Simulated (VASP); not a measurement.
# GaN (a cell with a defect) in VASP: further runs, part 2 of 2

VASP 6.6.1.

**3. Single point, HSE06, collinear spin, ferromagnetic start**

Input file POSCAR:

```
GaN                                     
1.0
   -3.2177240000     -5.5732640000      5.2440550000
    6.4354500000      0.0000000000      5.2440550000
   -3.2177260000      5.5732640000      5.2440550000
  Ga              N             
    23    23
Direct
     0.6679850233611513    0.3335421122933793    0.9988999941983713
     0.0007279552189304    0.6644862769223221    0.3355317968933336
     0.6663197371335063    0.8339763473948556    0.5005106093606504
     0.0007162903630281    0.1692558020627538    0.8206958854866064
     0.1570718894725839    0.3253028462176924    0.5050836572373585
     0.5011314391638820    0.6679820922669132    0.8328498616615662
     0.8336623288627676    0.9999342924451264    0.1657051657403192
     0.3324805493435217    0.4975458350477920    0.1682404995582640
     0.3337436876560219    0.9980390344954144    0.6655733262500528
     0.1647634097674816    0.8327281873322099    0.9983832516143240
     0.5016832396262257    0.1669588960593540    0.3342338206910365
     0.6675058089703668    0.4996645762708118    0.3357703502329766
     0.4996373671897198    0.3321516769845206    0.6663070581009188
     0.8311685713756107    0.6652517599441183    0.0006069641121450
     0.4990639621528623    0.8321855790215766    0.1670710136648572
     0.8414041886508584    0.1687817963094200    0.5042156521144476
     0.9986394081300953    0.3324529085830271    0.1641275611526916
     0.3321575221161722    0.6639316835130885    0.4999138618622874
     0.6668399414282135    0.9999472424758972    0.8332674525435151
     0.1668647352909952    0.4988963413433386    0.8323261256327966
     0.1680990016834171    0.9982875401408342    0.3317490940128320
     0.9989055109735075    0.8316434171072355    0.6641995218674300
     0.3331142322014187    0.1652890216340333    0.9983762471390076
     0.6309363048950124    0.2917363707001748    0.4618900847811732
     0.4586914366978005    0.1232372974808056    0.7912882912580435
     0.7911352490065418    0.4574417230626837    0.1259801626249109
     0.4577111990066597    0.6235941100953089    0.2924717386200220
     0.7926981675348759    0.9605895201842416    0.6253850772394702
     0.9600211606609795    0.1253769832416068    0.2924423014847115
     0.2875314449060566    0.4546629174960372    0.6236431345153290
     0.6251439261574638    0.7929801129258168    0.9594711912808516
     0.1239697859922807    0.2908746234920376    0.9548499222930742
     0.1263257700874258    0.7914889129995355    0.4578464729784473
     0.9703545236330449    0.6376573602172380    0.8048063544335214
     0.2917073285890592    0.9579554248014688    0.1239430445814438
     0.7883900575647843    0.6380751048134814    0.4412339801630574
     0.6042924261417565    0.4553904229207868    0.8036663722662463
     0.9586305496027158    0.7925652549942570    0.1264535706319655
     0.6249167073353948    0.9605022026063645    0.2903150896227539
     0.1226575705000041    0.4542990366046707    0.2951012366803873
     0.4583650125781242    0.7908368188551930    0.6248216706496553
     0.7952931147131757    0.1273816352324662    0.9542195763124534
     0.2917515543478932    0.6248437009447892    0.9608181979005945
     0.2932597363316483    0.1237256757285040    0.4580914317277136
     0.1258647990388023    0.9592282617529052    0.7896405717249064
     0.4582236545461645    0.2902009329839139    0.1264528051014714
```

Input file INCAR.step1:

```
PREC = Normal ; ENCUT = 400
EDIFF = 1E-5 ; ISMEAR = 0
SIGMA = 0.01 ; LREAL = Auto
LASPH = T ; NELM = 150
ALGO = Normal ; ISIF = 2
LWAVE = T ; ISPIN = 2
MAGMOM = 0 0 0 0 0 0 0 0 0 0 0 0 0 0 0 0 0 0 0 0 0 0 0 0 0 0 0 0 0 0 0 0 0 0.666667 0 0.666667 0.666667 0 0 0 0 0 0 0 0 0 ; LORBIT = 11
NBANDS = 240 ; AMIX = 0.2
BMIX = 1E-4 ; AMIX_MAG = 0.8
BMIX_MAG = 1E-4 ; ICORELEVEL = 1
GGA = PE ; LUSENCCL = F
```

Input file INCAR.step2:

```
PREC = Normal ; ENCUT = 400
EDIFF = 1E-6 ; ISMEAR = 0
SIGMA = 0.01 ; LREAL = Auto
LASPH = T ; NELM = 150
ALGO = Normal ; ISIF = 2
LWAVE = F ; LCHARG = F
ISPIN = 2 ; MAGMOM = 0 0 0 0 0 0 0 0 0 0 0 0 0 0 0 0 0 0 0 0 0 0 0 0 0 0 0 0 0 0 0 0 0 0.666667 0 0.666667 0.666667 0 0 0 0 0 0 0 0 0
LORBIT = 11 ; GGA = PE
LHFCALC = T ; HFSCREEN = 0.2
PRECFOCK = Fast ; NBANDS = 240
AMIX = 0.2 ; BMIX = 1E-4
AMIX_MAG = 0.8 ; BMIX_MAG = 1E-4
ICORELEVEL = 1 ; ISTART = 1
LUSENCCL = F
```

Input file KPOINTS:

```
Automatic mesh
0
Gamma
  1 1 1
```

Potentials or basis: VASP PAW PBE potentials, release 64 (Ga_d, N).

Command:

```bash
$ cat potpaw_PBE.64/Ga_d/POTCAR potpaw_PBE.64/N/POTCAR > POTCAR
$ cp INCAR.step1 INCAR
$ mpirun -np 1 vasp_gam > vasp.out
$ cp INCAR.step2 INCAR
$ mpirun -np 1 vasp_gam > vasp.out
```

Wall time 42 min (1 × NVIDIA H100 80GB with 1 thread of AMD EPYC 7R13 (Zen 3), shared host); peak memory 1.3 GiB.

The run converged. Its results:

| Item | Value |
| --- | --- |
| Free energy | -334.1017 eV |
| Largest force | 0.456 eV/Å |
| Band gap on the k mesh | 1.37 eV, direct |
| Net moment | 2.00 μB per cell |
| Site moments | Ga -0.00, -0.01, +0.00; N +0.01, -0.00, +0.00, +0.39, +0.42, +0.43, +0.06, +0.02, +0.03 μB |
| Valence electrons inside the program's atomic spheres | Ga 11.81, 11.80, 11.65, 11.64, 11.77, 11.78, 11.79; N 3.68, 3.70, 3.69, 3.63 |

Forces in eV/Å, atoms in the order of the input:
```
Ga  -0.273  0.174  0.127
Ga   0.056 -0.248  0.125
Ga   0.295  0.145  0.063
Ga  -0.371  0.218  0.152
Ga  -0.048 -0.400  0.129
Ga   0.206  0.126  0.101
Ga  -0.093  0.048  0.008
Ga  -0.011 -0.032  0.005
Ga   0.027  0.067 -0.006
Ga   0.003 -0.033 -0.021
Ga  -0.088 -0.091 -0.082
Ga   0.009 -0.005 -0.287
Ga  -0.049  0.013 -0.269
Ga   0.022  0.026  0.121
Ga   0.057  0.003  0.017
Ga  -0.001 -0.014 -0.376
Ga  -0.039  0.020  0.045
Ga   0.051  0.010  0.017
Ga  -0.023  0.000 -0.023
Ga  -0.020  0.006  0.056
Ga  -0.001 -0.031 -0.004
Ga   0.014 -0.026  0.144
Ga  -0.060  0.021 -0.007
N   -0.068  0.026  0.223
N    0.049 -0.042  0.065
N    0.042  0.024  0.015
N   -0.045 -0.056  0.023
N    0.034 -0.016  0.064
N    0.102  0.025  0.137
N    0.008  0.049 -0.060
N   -0.050 -0.010 -0.047
N    0.062 -0.035 -0.133
N   -0.046  0.037 -0.042
N    0.009  0.036  0.036
N    0.015  0.014 -0.015
N    0.101 -0.096  0.031
N    0.094  0.087  0.013
N   -0.151  0.107 -0.190
N    0.019  0.064  0.007
N   -0.069  0.119 -0.163
N   -0.142 -0.088 -0.004
N    0.114 -0.186  0.087
N    0.018 -0.032 -0.211
N    0.121  0.208  0.123
N    0.115 -0.093 -0.047
N    0.004 -0.139  0.054
```

Levels at points of the mesh, in eV from the valence-band top:
Spin up:
```tsv
k point	band 206	band 207	band 208	band 209	band 210	band 211
(0.00, 0.00, 0.00)	-0.65	-0.63	-0.37	3.23	3.79	4.06
```
Spin down:
| k point | band 203 | band 204 | band 205 | band 206 | band 207 | band 208 | band 209 | band 210 |
| --- | --- | --- | --- | --- | --- | --- | --- | --- |
| (0.00, 0.00, 0.00) | -0.71 | -0.67 | -0.35 | 0.00 | 1.37 | 1.48 | 3.28 | 3.81 |

Core levels (eV, on the scale of the bands):
```tsv
atom	levels
1 Ga	1s -10216.7, 2s -1250.1, 2p -1086.6, 3s -136.9, 3p -87.6
2 Ga	1s -10216.7, 2s -1250.1, 2p -1086.5, 3s -136.8, 3p -87.6
3 Ga	1s -10216.7, 2s -1250.1, 2p -1086.5, 3s -136.8, 3p -87.6
4 Ga	1s -10217.3, 2s -1250.6, 2p -1087.1, 3s -137.3, 3p -88.1
5 Ga	1s -10217.3, 2s -1250.6, 2p -1087.1, 3s -137.3, 3p -88.1
6 Ga	1s -10216.7, 2s -1250.1, 2p -1086.5, 3s -136.8, 3p -87.6
```

Caveat: the PAW data sets were made with another functional, which shifts forces and pressure a little.
